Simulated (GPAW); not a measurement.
# ZrC (Fm-3m) in GPAW: settings compared

The runs below take ZrC through single point, electron localisation function, with HSE06, AM05, LDA+U.

All numbers are computed with GPAW 26.7.0; they aren't measurements. Logs are shortened: lines on timing, memory, paths and dates and some standing lists are left out, and cuts for length are marked. The log counts tension as positive stress, the text compression.

## Step 1: The structure

It takes space group Fm-3m (No. 225, cubic). The conventional cell has a = 4.730 Å, b = 4.730 Å, c = 4.730 Å, α = 90.00°, β = 90.00°, γ = 90.00°. Around Zr (site symmetry m-3m) lie 6 C at 2.37 Å. C (site symmetry m-3m) is surrounded by 6 Zr at 2.37 Å.

## Step 2: Single point, HSE06

run.py reads:

```python
from ase import Atoms
from ase.dft.bandgap import bandgap
from ase.io import write
from gpaw import GPAW, PW

atoms = Atoms(['Zr', 'C'],
              cell=[[0.0, 2.365, 2.365],
                    [2.365, 0.0, 2.365],
                    [2.365, 2.365, 0.0]],
              scaled_positions=[[0.5, 0.5, 0.5],
                                [0.0, 0.0, 0.0]],
              pbc=True)

calc = GPAW(mode=PW(600),
            xc='HSE06',
            kpts={'size': (5, 5, 5), 'gamma': True},
            occupations={'name': 'fermi-dirac', 'width': 0.05},
            nbands=14,
            convergence={'density': 1e-05, 'energy': 1e-05},
            maxiter=60,
            txt='gpaw.txt')
atoms.calc = calc
energy = atoms.get_potential_energy()
forces = atoms.get_forces()
calc.write('gs.gpw')
write('result.traj', atoms)
print(f'Energy: {energy:.6f} eV')
print('Forces (eV/A):')
print(forces.round(4))
print('Fermi level:', round(calc.get_fermi_level(), 4), 'eV')
print(f'Gap: {bandgap(calc)[0]:.4f} eV, direct: {bandgap(calc, direct=True)[0]:.4f} eV')
```

Potentials or basis: GPAW PAW data sets (gpaw-data 1.2.1), pw.

Launch:

```sh
$ OMP_NUM_THREADS=1 python run.py
```

gpaw.txt:

```text
__  _  _
 | _ |_)|_||  |
 |__||  | ||/\| - 26.7.0

Input parameters:
  mode=PW(ecut=600.0),
  convergence={'density': 1e-05, 'energy': 1e-05},
  kpts=MonkhorstPack(size=(5, 5, 5), gamma=True),
  maxiter=60,
  nbands=14,
  occupations=Occupations(name='fermi-dirac', width=0.05),
  xc=XC(name='HSE06')

Diagonalizing LCAO Hamiltonian
Converting LCAO to pw mode

               Zr

       C

Atoms  # Å, Bohr magnetons
|   | symbol |        x |        y |        z |    initial magnetic moments |
|---|--------|----------|----------|----------|-----------------------------|
| 0 |     Zr | 2.365000 | 2.365000 | 2.365000 | ( 0.0000,  0.0000,  0.0000) |
| 1 |      C | 0.000000 | 0.000000 | 0.000000 | ( 0.0000,  0.0000,  0.0000) |

Unit cell  # Å
| periodic |        x |        y |        z |  lengths |    angles |
|----------|----------|----------|----------|----------|-----------|
|      yes | 0.000000 | 2.365000 | 2.365000 | 3.344615 | 60.000000 |
|      yes | 2.365000 | 0.000000 | 2.365000 | 3.344615 | 60.000000 |
|      yes | 2.365000 | 2.365000 | 0.000000 | 3.344615 | 60.000000 |

Number of symmetries: 48
Symmetry operations  # r_c * U_cc + t_c -> r_c
|    | kind |            matrix            |
|----|------|------------------------------|
|  0 |  σ   |  1, 0, 0,  1, 0,-1,  1,-1, 0 |
|  1 |  C2  |  1, 0, 0,  1,-1, 0,  1, 0,-1 |
|  2 |  E   |  1, 0, 0,  0, 1, 0,  0, 0, 1 |
|  3 |  σ   |  1, 0, 0,  0, 0, 1,  0, 1, 0 |
|  4 |  C4  |  1, 0,-1,  1, 0, 0,  1,-1, 0 |
|  5 |  S6  |  1, 0,-1,  1,-1, 0,  1, 0, 0 |
|  6 |  σ   |  1, 0,-1,  0, 1,-1,  0, 0,-1 |
|  7 |  C3  |  1, 0,-1,  0, 0,-1,  0, 1,-1 |
|  8 |  S6  |  1,-1, 0,  1, 0, 0,  1, 0,-1 |
|  9 |  C4  |  1,-1, 0,  1, 0,-1,  1, 0, 0 |
| 10 |  C3  |  1,-1, 0,  0,-1, 1,  0,-1, 0 |
| 11 |  σ   |  1,-1, 0,  0,-1, 0,  0,-1, 1 |
| 12 |  σ   |  0, 1, 0,  1, 0, 0,  0, 0, 1 |
| 13 |  C4  |  0, 1, 0,  0, 1,-1, -1, 1, 0 |
| 14 |  C3  |  0, 1, 0,  0, 0, 1,  1, 0, 0 |
| 15 |  S6  |  0, 1, 0, -1, 1, 0,  0, 1,-1 |
| 16 |  C2  |  0, 1,-1,  1, 0,-1,  0, 0,-1 |
| 17 |  σ   |  0, 1,-1,  0, 1, 0, -1, 1, 0 |
| 18 |  S4  |  0, 1,-1,  0, 0,-1,  1, 0,-1 |
| 19 |  C4  |  0, 1,-1, -1, 1, 0,  0, 1, 0 |
| 20 |  C3  |  0, 0, 1,  1, 0, 0,  0, 1, 0 |
| 21 |  σ   |  0, 0, 1,  0, 1, 0,  1, 0, 0 |
| 22 |  S6  |  0, 0, 1,  0,-1, 1, -1, 0, 1 |
| 23 |  C4  |  0, 0, 1, -1, 0, 1,  0,-1, 1 |
| 24 |  S4  |  0, 0,-1,  1, 0,-1,  0, 1,-1 |
| 25 |  C3  |  0, 0,-1,  0, 1,-1,  1, 0,-1 |
| 26 |  C2  |  0, 0,-1,  0,-1, 0, -1, 0, 0 |
| 27 |  S6  |  0, 0,-1, -1, 0, 0,  0,-1, 0 |
| 28 |  S4  |  0,-1, 1,  1,-1, 0,  0,-1, 0 |
| 29 |  C4  |  0,-1, 1,  0, 0, 1, -1, 0, 1 |
| 30 |  C2  |  0,-1, 1,  0,-1, 0,  1,-1, 0 |
| 31 |  σ   |  0,-1, 1, -1, 0, 1,  0, 0, 1 |
| 32 |  C3  |  0,-1, 0,  1,-1, 0,  0,-1, 1 |
| 33 |  S6  |  0,-1, 0,  0, 0,-1, -1, 0, 0 |
| 34 |  S4  |  0,-1, 0,  0,-1, 1,  1,-1, 0 |
| 35 |  C2  |  0,-1, 0, -1, 0, 0,  0, 0,-1 |
| 36 |  C2  | -1, 1, 0,  0, 1, 0,  0, 1,-1 |
| 37 |  S6  | -1, 1, 0,  0, 1,-1,  0, 1, 0 |
| 38 |  S4  | -1, 1, 0, -1, 0, 1, -1, 0, 0 |
| 39 |  C3  | -1, 1, 0, -1, 0, 0, -1, 0, 1 |
| 40 |  S6  | -1, 0, 1,  0, 0, 1,  0,-1, 1 |
| 41 |  C2  | -1, 0, 1,  0,-1, 1,  0, 0, 1 |
| 42 |  C3  | -1, 0, 1, -1, 1, 0, -1, 0, 0 |
| 43 |  S4  | -1, 0, 1, -1, 0, 0, -1, 1, 0 |
| 44 |  C2  | -1, 0, 0,  0, 0,-1,  0,-1, 0 |
| 45 |  i   | -1, 0, 0,  0,-1, 0,  0, 0,-1 |
| 46 |  σ   | -1, 0, 0, -1, 1, 0, -1, 0, 1 |
| 47 |  C2  | -1, 0, 0, -1, 0, 1, -1, 1, 0 |

BZ-sampling:
  Number of BZ points: 125
  Number of IBZ points: 10

  Monkhorst-Pack size: [5, 5, 5]
  Monkhorst-Pack shift: [0, 0, 0]

K-points  # in reciprocal-cell coordinates
|   |                                coordinates |     weight |
|---|--------------------------------------------|------------|
| 0 | (  0.00000000,   0.00000000,   0.00000000) | 0.00800000 |
| 1 | (  0.20000000,   0.20000000,   0.00000000) | 0.04800000 |
| 2 | (  0.20000000,   0.20000000,   0.20000000) | 0.06400000 |
| 3 | (  0.40000000,   0.20000000,  -0.20000000) | 0.19200000 |
| 4 | (  0.40000000,   0.20000000,   0.20000000) | 0.09600000 |
| 5 | (  0.40000000,   0.40000000,  -0.40000000) | 0.19200000 |
| 6 | (  0.40000000,   0.40000000,  -0.20000000) | 0.09600000 |
| 7 | (  0.40000000,   0.40000000,   0.00000000) | 0.04800000 |
| 8 | (  0.40000000,   0.40000000,   0.20000000) | 0.19200000 |
| 9 | (  0.40000000,   0.40000000,   0.40000000) | 0.06400000 |

Plane wave coefficients: 899
Cutoff: 600.0 eV

Spin-components: 1 (collinear spins)
Bands:           14
Projectors:      11
Spin-degeneracy: 2
Datatype:        complex128

Parallelization:
  kpt:    1
  domain: 1
  band:   1

Density:
  Valence electrons: 16.0
  Components: 1
  Grid points: [20 20 20]
  Charge: 0.0  # |e|

Potential:
  Grid points: [20 20 20]

species:
  Zr:
    name:    Zirconium
    Z:       40.0
    valence: 12
    core:    28
    charge:  0.0  # [|e|]
    compensation charges:
      type: gauss
      rc: 0.40  # [Å]
      lmax: 2
    cutoffs:
      filter: 2.39  # [Å]
      core: 1.59  # [Å]
    projectors
    | kind |    occ | energy [eV] | rcut [Å] |
    |------|--------|-------------|----------|
    |   4s |  2.000 |     -54.478 |    1.323 |
    |   5s |  2.000 |      -4.438 |    1.323 |
    |   4p |  6.000 |     -32.467 |    1.334 |
    |   5p |  0.000 |      -1.470 |    1.334 |
    |   4d |  2.000 |      -3.600 |    1.244 |
    |    d |        |      23.611 |    1.244 |

    Using partial waves for Zr as LCAO basis

  C:
    name:    Carbon
    Z:       6.0
    valence: 4
    core:    2
    charge:  0.0  # [|e|]
    compensation charges:
      type: gauss
      rc: 0.20  # [Å]
      lmax: 2
    cutoffs:
      filter: 1.14  # [Å]
      core: 1.14  # [Å]
    projectors
    | kind |    occ | energy [eV] | rcut [Å] |
    |------|--------|-------------|----------|
    |   2s |  2.000 |     -13.751 |    0.635 |
    |   2p |  2.000 |      -5.284 |    0.635 |
    |    s |        |      13.461 |    0.635 |
    |    p |        |      21.927 |    0.635 |
    |    d |        |       0.000 |    0.635 |

    Using partial waves for C as LCAO basis

Reference energy: -98921.199351  # eV

eigensolver:
  PPCG
  Converge bands: occupied
  niter=2

density mixing:
  MSR1-Mixer
  Pratt-step length: 0.05
  Maximum mixing coefficient: 0.75
  Old densities: 10
  SVD Regularization: 0.005
  Good broyden scale: 1.0
  Trust region scale: 1.0
  Backstep threshold: 4.0
  History deletion threshold: 6.0
  Fourier metric: weight=20.0, sigma=0.015

occupation numbers:
  Fermi-Dirac:
    width: 0.0500  # eV

poisson solver:
  ecut: 4800.0  # eV

xc functional:
  name: HYB_GGA_XC_HSE06 with 2 nearest neighbor stencil

convergence criteria:
- Maximum integral of absolute [dens]ity change: 1e-05 electrons / valence electron
- Maximum [total energy] change in last 3 cyles: 1e-05 eV / valence electron
- Maximum integral of absolute [eigenst]ate change: 4e-08 eV^2 / valence electron
maximum number of iterations: 60

IBZ(<points: 10, symmetries: 48>)
Occupied bands: 9
SCF iterations
|iter     | |      energy | eigst |  dens |
|---------|-|-------------|-------|-------|
|iter:   1| | -815.432695 | +0.35 |       |
|iter:   2| |  -34.008694 | -0.56 | -0.70 |
|iter:   3| |  -31.835634 | -0.33 | -0.77 |
|iter:   4| |  -32.430503 | -1.20 | -1.31 |
|iter:   5| |  -32.349992 | -1.39 | -1.43 |
|iter:   6| |  -32.629604 | -1.30 | -1.60 |
|iter:   7| |  -32.350084 | -1.63 | -1.29 |
|iter:   8| |  -32.339755 | -1.91 | -1.70 |
|iter:   9| |  -32.350644 | -3.41 | -2.52 |
|iter:  10| |  -32.349814 | -3.79 | -2.59 |
|iter:  11| |  -32.349977 | -5.53 | -3.28 |
|iter:  12| |  -32.349992 | -5.76 | -3.47 |
|iter:  13| |  -32.349980c| -6.32 | -3.37 |
|iter:  14| |  -32.349968c| -5.89 | -3.51 |
|iter:  15| |  -32.349967c| -6.19 | -4.11 |
|iter:  16| |  -32.349969c| -7.18 | -4.58 |
|iter:  17| |  -32.349969c| -6.48 | -4.50 |
|iter:  18| |  -32.349969c| -6.58 | -5.72c|
|iter:  19| |  -32.349969c| -8.28c| -5.31c|

Converged in 19 steps
Energy contributions relative to reference atoms: (reference = -98921.199351)

Energy contributions:
  Kinetic:          -3.767847
  Coulomb:           0.168047
  Zero:              0.580963
  External:          0.000000
  Xc:              764.019815
  Entropy:          -0.005921
  Spinorbit:         0.000000
  Hybrid_Xc_Cc:      -738.661768
  Hybrid_Xc_Vc:       -14.574367
  Hybrid_Xc_Vv:       -40.111851
  ----------------------------
  Free energy:     -32.352930
  Extrapolated:    -32.349969

dipole moment: (-9.408855, -9.408855, -9.408855)  # |e|*Ang

Fermi level: 9.932
Eigenvalues  # (at kpt = [0.000, 0.000, 0.000])
| band index |      eig [eV] | occ [0-2] |
|------------|---------------|-----------|
|          0 |       -41.693 |     2.000 |
|          1 |       -17.971 |     2.000 |
|          2 |       -17.971 |     2.000 |
|          3 |       -17.971 |     2.000 |
|          4 |        -2.732 |     2.000 |
|          5 |        11.139 |     0.000 |
|          6 |        11.139 |     0.000 |
|          7 |        11.139 |     0.000 |
|          8 |        11.767 |     0.000 |
|          9 |        11.767 |     0.000 |
|         10 |        11.767 |     0.000 |
|         11 |        13.399 |     0.000 |
|         12 |        13.399 |     0.000 |
|         13 |        18.134 |     0.000 |

No gap
No difference between direct/indirect transitions

Forces  # eV/Ang
|       x |       y |        z |
|---------|---------|----------|
| 0.00000 | 0.00000 |  0.00000 |  # Zr   0
| 0.00000 | 0.00000 | -0.00000 |  # C    1

# Writing to gs.gpw (mode='')
```

It took 25 min on 1 thread of Intel Xeon 6975P-C (Granite Rapids), shared host; peak memory 0.44 GiB.

What came out:

- Free energy: -32.3529 eV
- Band gap on the k mesh: none (metal or under the smearing width)

Levels at points of the mesh, in eV from the Fermi level:
```tsv
k point	band 4	band 5	band 6	band 7	band 8	band 9	band 10
(0.00, 0.00, 0.00)	-27.90	-12.66	1.21	1.21	1.21	1.83	1.83
```

Caveat: the k mesh is coarse (spacing up to 0.46 Å⁻¹), so the values aren't converged, least of all with exact exchange; the PAW data sets were made with another functional, which shifts forces and pressure a little.

## Step 3: Electron localisation function, AM05

run.py reads:

```python
import spglib
from ase import Atoms
from ase.dft.bandgap import bandgap
from ase.io import read, write
from ase.units import Bohr, GPa
from gpaw import GPAW, PW, setup_paths
from gpaw.elf import elf_from_dft_calculation

setup_paths.insert(0, '.')

atoms = read('ZrC.cif')
cell, positions, numbers = spglib.find_primitive(
    (atoms.cell[:], atoms.get_scaled_positions(), atoms.numbers), symprec=1e-4)
atoms = Atoms(numbers, cell=cell, scaled_positions=positions, pbc=True)

calc = GPAW(mode=PW(680),
            xc='AM05',
            kpts={'size': (5, 5, 5), 'gamma': True},
            occupations={'name': 'fermi-dirac', 'width': 0.01},
            nbands=18,
            convergence={'density': 1e-05, 'energy': 1e-05},
            maxiter=150,
            txt='gpaw.txt')
atoms.calc = calc
energy = atoms.get_potential_energy()
forces = atoms.get_forces()
stress = atoms.get_stress()
calc.write('gs.gpw')
write('result.traj', atoms)
print(f'Energy: {energy:.6f} eV')
print('Forces (eV/A):')
print(forces.round(4))
print('Stress (GPa):', (stress / GPa).round(3))
print('Fermi level:', round(calc.get_fermi_level(), 4), 'eV')
print(f'Gap: {bandgap(calc)[0]:.4f} eV, direct: {bandgap(calc, direct=True)[0]:.4f} eV')

# fields on the real-space grid
write('density.cube', atoms, data=calc.get_pseudo_density() * Bohr**3)
write('potential.cube', atoms, data=calc.get_electrostatic_potential())
write('elf.cube', atoms, data=elf_from_dft_calculation(calc).data)
```

ZrC.cif reads:

```cif
data_ZrC
_cell_length_a 4.73000000
_cell_length_b 4.73000000
_cell_length_c 4.73000000
_cell_angle_alpha 90.00000000
_cell_angle_beta 90.00000000
_cell_angle_gamma 90.00000000
_space_group_name_H-M_alt 'Fm-3m'
_space_group_name_Hall '-F 4 2 3'
_space_group_IT_number 225
loop_
_space_group_symop_operation_xyz
'x,y,z'
'-x,-y,-z'
'-y,x,z'
'y,-x,-z'
'-x,-y,z'
'x,y,-z'
'y,-x,z'
'-y,x,-z'
'x,-y,-z'
'-x,y,z'
'-y,-x,-z'
'y,x,z'
'-x,y,-z'
'x,-y,z'
'y,x,-z'
'-y,-x,z'
'z,x,y'
'-z,-x,-y'
'z,-y,x'
'-z,y,-x'
'z,-x,-y'
'-z,x,y'
'z,y,-x'
'-z,-y,x'
'-z,x,-y'
'z,-x,y'
'-z,-y,-x'
'z,y,x'
'-z,-x,y'
'z,x,-y'
'-z,y,x'
'z,-y,-x'
'y,z,x'
'-y,-z,-x'
'x,z,-y'
'-x,-z,y'
'-y,z,-x'
'y,-z,x'
'-x,z,y'
'x,-z,-y'
'-y,-z,x'
'y,z,-x'
'-x,-z,-y'
'x,z,y'
'y,-z,-x'
'-y,z,x'
'x,-z,y'
'-x,z,-y'
'x,y+1/2,z+1/2'
'-x,-y+1/2,-z+1/2'
'-y,x+1/2,z+1/2'
'y,-x+1/2,-z+1/2'
[... 63 lines left out ...]
'-z+1/2,y,-x+1/2'
'z+1/2,-x,-y+1/2'
'-z+1/2,x,y+1/2'
'z+1/2,y,-x+1/2'
'-z+1/2,-y,x+1/2'
'-z+1/2,x,-y+1/2'
'z+1/2,-x,y+1/2'
'-z+1/2,-y,-x+1/2'
'z+1/2,y,x+1/2'
'-z+1/2,-x,y+1/2'
'z+1/2,x,-y+1/2'
'-z+1/2,y,x+1/2'
'z+1/2,-y,-x+1/2'
'y+1/2,z,x+1/2'
'-y+1/2,-z,-x+1/2'
'x+1/2,z,-y+1/2'
'-x+1/2,-z,y+1/2'
'-y+1/2,z,-x+1/2'
'y+1/2,-z,x+1/2'
'-x+1/2,z,y+1/2'
'x+1/2,-z,-y+1/2'
'-y+1/2,-z,x+1/2'
'y+1/2,z,-x+1/2'
'-x+1/2,-z,-y+1/2'
'x+1/2,z,y+1/2'
'y+1/2,-z,-x+1/2'
'-y+1/2,z,x+1/2'
'x+1/2,-z,y+1/2'
'-x+1/2,z,-y+1/2'
'x+1/2,y+1/2,z'
'-x+1/2,-y+1/2,-z'
'-y+1/2,x+1/2,z'
'y+1/2,-x+1/2,-z'
'-x+1/2,-y+1/2,z'
'x+1/2,y+1/2,-z'
'y+1/2,-x+1/2,z'
'-y+1/2,x+1/2,-z'
'x+1/2,-y+1/2,-z'
'-x+1/2,y+1/2,z'
'-y+1/2,-x+1/2,-z'
'y+1/2,x+1/2,z'
'-x+1/2,y+1/2,-z'
'x+1/2,-y+1/2,z'
'y+1/2,x+1/2,-z'
'-y+1/2,-x+1/2,z'
'z+1/2,x+1/2,y'
'-z+1/2,-x+1/2,-y'
'z+1/2,-y+1/2,x'
'-z+1/2,y+1/2,-x'
'z+1/2,-x+1/2,-y'
'-z+1/2,x+1/2,y'
'z+1/2,y+1/2,-x'
'-z+1/2,-y+1/2,x'
'-z+1/2,x+1/2,-y'
'z+1/2,-x+1/2,y'
'-z+1/2,-y+1/2,-x'
'z+1/2,y+1/2,x'
'-z+1/2,-x+1/2,y'
'z+1/2,x+1/2,-y'
'-z+1/2,y+1/2,x'
'z+1/2,-y+1/2,-x'
'y+1/2,z+1/2,x'
'-y+1/2,-z+1/2,-x'
'x+1/2,z+1/2,-y'
'-x+1/2,-z+1/2,y'
'-y+1/2,z+1/2,-x'
'y+1/2,-z+1/2,x'
'-x+1/2,z+1/2,y'
'x+1/2,-z+1/2,-y'
'-y+1/2,-z+1/2,x'
'y+1/2,z+1/2,-x'
'-x+1/2,-z+1/2,-y'
'x+1/2,z+1/2,y'
'y+1/2,-z+1/2,-x'
'-y+1/2,z+1/2,x'
'x+1/2,-z+1/2,y'
'-x+1/2,z+1/2,-y'
loop_
_atom_site_label
_atom_site_type_symbol
_atom_site_symmetry_multiplicity
_atom_site_Wyckoff_symbol
_atom_site_fract_x
_atom_site_fract_y
_atom_site_fract_z
_atom_site_occupancy
Zr1 Zr 4 b 0.5000000000 0.0000000000 0.0000000000 1
C1 C 4 a 0.0000000000 0.0000000000 0.0000000000 1
```

Potentials or basis: PAW data sets generated in the run's folder for this functional, pw.

Launch:

```sh
$ gpaw-setup -f AM05 C Zr
$ OMP_NUM_THREADS=1 python run.py
```

Wall time 9.4 s (1 thread of AMD EPYC 7B13 (Zen 3), shared host); peak memory 0.15 GiB.

Results (log left out):

| Quantity | Value |
| --- | --- |
| Free energy | -18.9548 eV |
| Pressure | -10.3 GPa |
| Band gap on the k mesh | none (metal or under the smearing width) |

Levels at points of the mesh, in eV from the Fermi level:
```csv
k point,band 5,band 6,band 7,band 8,band 9,band 10,band 11,band 12
"(0.00, 0.00, 0.00)",-11.09,1.05,1.05,1.05,1.20,1.20,1.20,2.91
```

Caveat: the k mesh is coarse (spacing up to 0.46 Å⁻¹), so the values aren't converged; the cutoff is short for stress and forces, so pressures can be off by a GPa or more.

(Part 1 of 2 ends here.)
